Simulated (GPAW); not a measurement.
Wanted: an ASE script for a GPAW 26.7.0 run.

| Property | Result |
| --- | --- |
| Task | relaxation of cell and atoms |
| Functional | PBEsol |
| Potentials or basis | PAW data sets generated in the run's folder for this functional |
| Cutoff | 600 eV |
| Basis | pw |
| k mesh | 10 × 10 × 6 |
| Occupations | fermi-dirac, width 0.05 eV |
| Spin | no spin polarisation |
| Target pressure | -1 GPa |
| Maxiter | 150 |
| Optimizer | BFGS |
| Fmax | 0.05 eV/Å |
| Max steps | 40 |
| Target pressure | -1 GPa |
| Convergence | density=1e-05 forces=0.0001 |

Ti:

```
Ti
1.0
     2.95000    0.00000    0.00000
    -1.47500    2.55477    0.00000
     0.00000    0.00000    4.68000
Ti
2
Direct
  0.66667 0.33333 0.75000
  0.33333 0.66667 0.25000
```

The input as run:

run.py

```python
from ase import Atoms
from ase.filters import FrechetCellFilter
from ase.io import write
from ase.optimize import BFGS
from ase.units import GPa
from gpaw import GPAW, PW, setup_paths

setup_paths.insert(0, '.')

atoms = Atoms(['Ti', 'Ti'],
              cell=[[2.95, 0.0, 0.0],
                    [-1.475, 2.5547749412, 0.0],
                    [0.0, 0.0, 4.68]],
              scaled_positions=[[0.6666666667, 0.3333333333, 0.75],
                                [0.3333333333, 0.6666666667, 0.25]],
              pbc=True)

calc = GPAW(mode=PW(600),
            xc='PBEsol',
            kpts={'size': (10, 10, 6), 'gamma': True},
            occupations={'name': 'fermi-dirac', 'width': 0.05},
            nbands=24,
            convergence={'density': 1e-05, 'forces': 0.0001},
            maxiter=150,
            txt='gpaw.txt')
atoms.calc = calc
opt = BFGS(FrechetCellFilter(atoms, scalar_pressure=-1 * GPa), trajectory='relax.traj', logfile='-')
done = opt.run(fmax=0.05, steps=40)
calc.write('gs.gpw')
write('result.traj', atoms)
print('Converged:', done)
print('Cell:', atoms.cell.cellpar().round(4))
print('Volume:', round(atoms.get_volume(), 4))
print(atoms.get_scaled_positions().round(5))
```

Potentials or basis: PAW data sets generated in the run's folder for this functional, pw.

The run is started by

```console
$ gpaw-setup -f PBEsol Ti
$ OMP_NUM_THREADS=1 python run.py
```

It gave:

The relaxed volume is 16.79 Å³/atom, the relaxed cell is a = 2.904 Å, b = 2.904 Å, c = 4.597 Å, α = 90.00°, β = 90.00°, γ = 120.00° and the space group after relaxing (to 0.05 Å) is P6_3/mmc (No. 194). The energy change on relaxing (the enthalpy is what falls) is -14.4 meV/atom. The ionic steps are 3, the pressure after relaxing is -0.8 GPa and the band gap on the k mesh is none (metal or under the smearing width).

Caveat: the real-space grid changes only in steps as the cell moves.

Run time: 120 s on 1 thread of Arm Neoverse V1, on a shared host, peak memory 0.26 GiB.
